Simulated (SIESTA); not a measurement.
## TaC: equation of state with LDA

TaC:

```xyz
2
Lattice="0.0000 2.2230 2.2230 2.2230 0.0000 2.2230 2.2230 2.2230 0.0000" Properties=species:S:1:pos:R:3 pbc="T T T"
Ta    0.0000    0.0000    0.0000
C     2.2230    2.2230    2.2230
```

| Quantity | Value |
| --- | --- |
| Program | SIESTA 5.4.2 |
| Task | equation of state |
| Functional | LDA |
| Potentials or basis | PseudoDojo 0.4 standard (LDA files) |
| Basis | DZP (energy shift 0.003 Ry; two zetas on semicore shells) |
| Grid cutoff | 800 Ry |
| Energy shift | 0.003 Ry |
| k mesh | 10 × 10 × 10 |
| Occupations | fermi-dirac, width 0.05 eV |
| Spin | no spin polarisation |

The equilibrium volume is 10.83 Å³/atom and the bulk modulus is 351 GPa. The pressure derivative of the bulk modulus is 4.1.

Energy against volume, from the lowest point:
| volume (Å³/atom) | energy (meV/atom) |
| --- | --- |
| 10.326 | 27.53 |
| 10.546 | 8.18 |
| 10.766 | 0.00 |
| 10.985 | 1.86 |
| 11.205 | 12.87 |
| 11.425 | 32.01 |
| 11.645 | 58.55 |

All runs of the series together: 8.8 min on 1 thread of Arm Neoverse V1, on a shared host.

Caveat: short orbitals over semicore shells can move pressures by several GPa; the basis of atomic orbitals isn't converged, which shifts pressures, moduli and gaps. Zero-point motion and thermal expansion aren't in these numbers.
